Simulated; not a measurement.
Crystal: LiO.

```
O Li
1.0
     2.53812    0.00000    0.00000
     0.00000    2.53812    0.00000
     0.00000    0.00000    2.53812
O Li
1 1
Direct
  0.00000 0.00000 0.00000
  0.50000 0.50000 0.50000
```

The cell comes from a database or a generator and needn't be the stable form of this composition.

- Program: an electronic-structure code
- Task: single point
- Functional: PBE
- Potentials or basis: built-in PAW
- Cutoff: 420 eV (not typed: the program's choice for these potentials)
- k mesh: 10 × 10 × 10
- Occupations: fermi-dirac, width 0.05 eV
- Spin: no spin polarisation

On this cell: pressure -4.3 GPa; largest force zero by symmetry; band gap on the k mesh none (metal or under the smearing width).

The same run follows on a disturbed copy (atoms moved at random, drawn with an rms of 0.05 Å):

```
O Li
1.0
     2.53812    0.00000    0.00000
     0.00000    2.53812    0.00000
     0.00000    0.00000    2.53812
O Li
1 1
Direct
  0.99452 0.00908 0.99971
  0.48069 0.49336 0.50231
```

**Question.** What changes?

**Answer.** The energy (extrapolated to zero smearing) moves by +0.8 meV/atom; pressure -4.2 GPa; largest force 0.062 eV/Å; band gap on the k mesh none (metal or under the smearing width).

Forces on the atoms (eV/Å):
```
O   -0.041 -0.046  0.008
Li   0.041  0.046 -0.008
```

Stress tensor (GPa, compression positive):
```
-4.23  0.10 -0.02
 0.10 -4.24 -0.02
-0.02 -0.02 -4.17
```

Caveats: an odd number of electrons without spin polarisation forces a metal; a magnetic or distorted state may lie lower.

Time and hardware: of two timed runs behind this (PBE single point; inputs of 2 atoms), the shorter needed 1 s of wall time and the longer 4.3 s, on 2 threads of Arm Neoverse V1. Launch command: `dft run input.yaml --threads 2 --pin off --max-ram 5120MiB --backend cpu --events-out ev --progress --plain --runs-dir out`. The hosts were shared, so the times are rough. The program was a development build.
